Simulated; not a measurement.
# Cd on a Ga site in GaP

These are results of DFT PBE, scalar-relativistic, plane waves, PAW, not measurements. Run with 420 eV cutoff, 2×2×2 k-mesh, Gaussian smearing of 0.01 eV, collinear spin in charge 0 alone.

Host crystal, relaxed:

```
Ga P
1.0
     0.00000    2.75256    2.75256
     2.75256    0.00000    2.75256
     2.75256    2.75256    0.00000
Ga P
1 1
Direct
  0.00000 0.00000 0.00000
  0.75000 0.75000 0.75000
```

Supercell of 54 atoms, rows in host cell vectors: 0 3 0; 0 0 3; 3 0 0. Atoms relax at the host's cell from a start displaced at random by 0.06 Å near the defect, so other minima may exist. The cell is small, so energies carry finite-size errors of tenths of an eV. The host's Kohn–Sham gap is 1.58 eV. Atoms are taken from and returned to the elements' standard states. Charged cells are corrected for image charges with the computed static dielectric tensor (mean 12.9) and aligned with the host's potential at far atoms (alignment terms reach 0.13 eV; the program doubts the alignment in some charges, where it is up to 0.13 eV). No band-filling term is added, and the Fermi level counts from the host's valence band top.

Defect: Cd on a Ga site at (0.000, 0.000, 0.000) of the host cell.

Problem. What is the formation energy of the neutral defect?

Solution. 1.53 eV.

Problem. Does the neutral defect carry a moment, and how do its surroundings relax?

Solution. It changes the cell's moment by 0.25 μB (a fraction, from partly filled bands). The nearest neighbours before are 4 P at 2.38 Å; after relaxation the atoms near the site are 4 P at 2.50 Å; the largest move is 0.12 Å.

Problem. Charges 0, -1 were computed. Which is stable where in the gap?

Solution. Among the charges computed the stable one is 0 at the valence band top, changing to -1 at 0.24 eV. In charge 0 the cell has partly filled bands: a level of the defect may be part filled, the carrier may sit in the host's bands, or levels may cross between the k points, so transitions that involve it are doubtful. Levels between neighbouring charges: (0/-1) 0.24 eV.

Cost: 3 runs of about 110 core-minutes in all, on Intel Xeon Processor @ 2.50GHz (Skylake/Cascade Lake) (shared hosts).